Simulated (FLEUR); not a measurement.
# CuO (P4/mmm) in FLEUR: further runs, part 2 of 2

FLEUR MaX-R8.1 (later development tree). The steps go on from the part before.

## 3. Equation of state, PBEsol, 10.54 Å³/atom (volume scaled by 0.94)

Changes to inp.xml since step 2:

```diff
@@ -6,3 +6,3 @@
    <calculationSetup>
-      <cutoffs Kmax="5.08" Gmax="15.7" GmaxXC="15.7" numbands="0"/>
+      <cutoffs Kmax="5.24" Gmax="16.2" GmaxXC="16.2" numbands="0"/>
       <scfLoop itmax="60" minDistance="0.00001" maxIterBroyd="15" imix="Anderson" alpha="0.05" precondParam="0.0" spinf="2.0" sdNocoIR="T"/>
@@ -24,3 +24,3 @@
       <xi:include xmlns:xi="http://www.w3.org/2001/XInclude" href="sym.xml"> </xi:include>
-      <bulkLattice scale="1.0">
+      <bulkLattice scale="0.9795861087">
          <bravaisMatrix>
@@ -34,3 +34,3 @@
       <species name="Copper (Cu)" element="Cu" atomicNumber="29">
-         <mtSphere radius="1.93" gridPoints="639" logIncrement="0.019"/>
+         <mtSphere radius="1.87" gridPoints="639" logIncrement="0.019"/>
          <atomicCutoffs lmax="8" lnonsphr="8"/>
@@ -49,3 +49,3 @@
       <species name="Oxygen (O)" element="O" atomicNumber="8">
-         <mtSphere radius="1.47" gridPoints="487" logIncrement="0.022"/>
+         <mtSphere radius="1.43" gridPoints="487" logIncrement="0.022"/>
          <atomicCutoffs lmax="8" lnonsphr="8"/>
```

Potentials or basis: all-electron, FLAPW.

The run is started by

```
$ inpgen -f crystal.txt -profile fastHighL
$ # inp.xml edited to the form shown
$ fleur_MPI
```

The program printed:

```text
Welcome to FLEUR        (www.flapw.de)
      MaX-Release 8.1          (www.max-centre.eu)

 ========== k-point set info ==========
 Selected k-point list: default-1
 k-point list type: mesh
 7 x 7 x 7
 Number of k points: 40

 ------------Calculation Setup---------------------------
 Number of MPI-tasks      :            1
 Number of PE/node        :            1
 Number of OMP-threads    :            1
 Most efficient MPI parallelization for:
           1           2           4           5           8          10          20          40
 Additional eigenvalue parallelization possible
 Number of basis functions:         1266
 Approximate size of matrices (H+S) per k-point:         0.024 GB
 --------------------------------------------------------
 Iteration:     1   Distance:      47.58881830 me/bohr^3
 Iteration:     2   Distance:      36.31504167 me/bohr^3
 Iteration:     3   Distance:      15.25338548 me/bohr^3
 Iteration:     4   Distance:      13.50262822 me/bohr^3
 Iteration:     5   Distance:       6.71174322 me/bohr^3
 Iteration:     6   Distance:       5.01740795 me/bohr^3
 Iteration:     7   Distance:       3.42202960 me/bohr^3
 Iteration:     8   Distance:       1.69799532 me/bohr^3
 Iteration:     9   Distance:       1.44843708 me/bohr^3
 Iteration:    10   Distance:       0.70699626 me/bohr^3
[... 6 lines left out ...]
 Iteration:    17   Distance:       0.00924698 me/bohr^3
 Iteration:    18   Distance:       0.00538148 me/bohr^3
 Iteration:    19   Distance:       0.00153508 me/bohr^3
 Iteration:    20   Distance:       0.00103576 me/bohr^3
 Iteration:    21   Distance:       0.00029586 me/bohr^3
 Iteration:    22   Distance:       0.00022115 me/bohr^3
 Iteration:    23   Distance:       0.00007296 me/bohr^3
 Iteration:    24   Distance:       0.00001903 me/bohr^3
 Iteration:    25   Distance:       0.00001966 me/bohr^3
 Iteration:    26   Distance:       0.00000221 me/bohr^3

 ********************************************************************
 Run finished successfully
 Stop message:
   all done
 ********************************************************************
```

out.xml (last iteration):

```text
<iteration numberForCurrentRun="   26" overallNumber="   26">
         <energyParameters units="Htr">
            <atomicEP atomType="1" spin="1" branch="4s" branchLowest="-3.85" branchHighest="2.91" value="-0.0020217320"/>
            <atomicEP atomType="1" spin="1" branch="4p" branchLowest="-2.26" branchHighest="3.68" value="0.1345199734"/>
            <atomicEP atomType="1" spin="1" branch="3d" branchLowest="-9.99" branchHighest="0.36" value="0.1347760065"/>
            <atomicEP atomType="1" spin="1" branch="4f" branchLowest="-9.99" branchHighest="4.96" value="0.4526363165"/>
[... 177 lines left out ...]
            </atomTypeDependentContributions>
            <tkbTimesEntropy value="0.0010272833"/>
            <freeEnergy value="-5185.9781081677"/>
            <extrapolationTo0K value="-5185.9775945261"/>
         </totalEnergy>
         <densityConvergence units="me/bohr^3">
            <chargeDensity spin="1" distance="0.0000022127"/>
         </densityConvergence>
      </iteration>
```

Run time: 14 min. Hardware: 1 thread of Arm Neoverse V1, shared host; peak memory 0.13 GiB.

What came out:

| Quantity | Value |
| --- | --- |
| Free energy | -141117.6534 eV |
| Band gap on the k mesh | none (metal or under the smearing width) |
| Valence electrons inside the program's atomic spheres | Cu 17.00, 16.98; O 4.59, 4.54 (radii Cu 1.87, O 1.43 bohr) |

Caveat: an odd number of electrons without spin polarisation forces a metal; a magnetic or distorted state may lie lower; the run has no spin polarisation; semilocal functionals often make such compounds metallic where correlation or magnetic order opens a gap, which also shifts bond lengths.

## 4. Equation of state, PBEsol, 10.77 Å³/atom (volume scaled by 0.96)

Changes to inp.xml since step 3:

```diff
@@ -24,3 +24,3 @@
       <xi:include xmlns:xi="http://www.w3.org/2001/XInclude" href="sym.xml"> </xi:include>
-      <bulkLattice scale="0.9795861087">
+      <bulkLattice scale="0.9864848297">
          <bravaisMatrix>
```

The run is started by

```
$ inpgen -f crystal.txt -profile fastHighL
$ # inp.xml edited to the form shown
$ fleur_MPI
```

Wall time 16 min (1 thread of Arm Neoverse V1, shared host); peak memory 0.13 GiB.

The run converged. Its results:

```yaml
Free_energy: -141117.6736 eV
Band_gap_on_the_k_mesh: none (metal or under the smearing width)
Valence_electrons_inside_the_program's_atomic_spheres: Cu 16.99, 16.97; O 4.57, 4.53 (radii Cu 1.87, O 1.43 bohr)
```

Caveat: an odd number of electrons without spin polarisation forces a metal; a magnetic or distorted state may lie lower; the run has no spin polarisation; semilocal functionals often make such compounds metallic where correlation or magnetic order opens a gap, which also shifts bond lengths.

## 5. Equation of state, PBEsol, 11.22 Å³/atom

Changes to inp.xml since step 4:

```diff
@@ -24,3 +24,3 @@
       <xi:include xmlns:xi="http://www.w3.org/2001/XInclude" href="sym.xml"> </xi:include>
-      <bulkLattice scale="0.9864848297">
+      <bulkLattice scale="1.0000000000">
          <bravaisMatrix>
```

The run is started by

```
$ inpgen -f crystal.txt -profile fastHighL
$ # inp.xml edited to the form shown
$ fleur_MPI
```

Wall time 16 min (1 thread of Arm Neoverse V1, shared host); peak memory 0.14 GiB.

Results (log left out):

* Free energy: -141117.6299 eV
* Band gap on the k mesh: none (metal or under the smearing width)
* Valence electrons inside the program's atomic spheres: Cu 16.97, 16.94; O 4.55, 4.51 (radii Cu 1.87, O 1.43 bohr)

Caveat: an odd number of electrons without spin polarisation forces a metal; a magnetic or distorted state may lie lower; the run has no spin polarisation; semilocal functionals often make such compounds metallic where correlation or magnetic order opens a gap, which also shifts bond lengths.

## 6. Equation of state, PBEsol, 11.67 Å³/atom (volume scaled by 1.04)

Changes to inp.xml since step 5:

```diff
@@ -24,3 +24,3 @@
       <xi:include xmlns:xi="http://www.w3.org/2001/XInclude" href="sym.xml"> </xi:include>
-      <bulkLattice scale="1.0000000000">
+      <bulkLattice scale="1.0131594038">
          <bravaisMatrix>
```

Potentials or basis: all-electron, FLAPW.

The run is started by

```
$ inpgen -f crystal.txt -profile fastHighL
$ # inp.xml edited to the form shown
$ fleur_MPI
```

It took 17 min on 1 thread of Arm Neoverse V1, shared host; peak memory 0.15 GiB.

Results (log left out):

```
Free energy                                           : -141117.4945 eV
Band gap on the k mesh                                : none (metal or under the smearing width)
Valence electrons inside the program's atomic spheres : Cu 16.96, 16.92; O 4.53, 4.49 (radii Cu 1.87, O 1.43 bohr)
```

Caveat: an odd number of electrons without spin polarisation forces a metal; a magnetic or distorted state may lie lower; the run has no spin polarisation; semilocal functionals often make such compounds metallic where correlation or magnetic order opens a gap, which also shifts bond lengths.

## 7. Equation of state, PBEsol, 11.89 Å³/atom (volume scaled by 1.06)

Changes to inp.xml since step 6:

```diff
@@ -24,3 +24,3 @@
       <xi:include xmlns:xi="http://www.w3.org/2001/XInclude" href="sym.xml"> </xi:include>
-      <bulkLattice scale="1.0131594038">
+      <bulkLattice scale="1.0196128224">
          <bravaisMatrix>
```

The run is started by

```
$ inpgen -f crystal.txt -profile fastHighL
$ # inp.xml edited to the form shown
$ fleur_MPI
```

Wall time 20 min (1 thread of Arm Neoverse V1, shared host); peak memory 0.15 GiB.

The run converged. Its results:

```yaml
Free_energy: -141117.3982 eV
Band_gap_on_the_k_mesh: none (metal or under the smearing width)
Valence_electrons_inside_the_program's_atomic_spheres: Cu 16.95, 16.91; O 4.52, 4.48 (radii Cu 1.87, O 1.43 bohr)
```

Caveat: an odd number of electrons without spin polarisation forces a metal; a magnetic or distorted state may lie lower; the run has no spin polarisation; semilocal functionals often make such compounds metallic where correlation or magnetic order opens a gap, which also shifts bond lengths.

## 8. Equation of state, PBEsol

No new run: the results of the series are fitted here.

Results:

```
Equilibrium volume                        : 10.81 Å³/atom
Bulk modulus at fixed shape and positions : 163 GPa
Pressure derivative of the bulk modulus   : 4.6 (rough: it moves with the points fitted)
```

Energy against volume, from the lowest point:
| volume (Å³/atom) | energy (meV/atom) |
| --- | --- |
| 10.545 | 3.37 |
| 10.769 | 0.00 |
| 11.218 | 7.29 |
| 11.667 | 29.85 |
| 11.891 | 45.91 |

Caveat: the cell was scaled at fixed shape and fractional positions, which overstates the stiffness of a crystal with free parameters, most of all of layers and chains; the run has no spin polarisation.
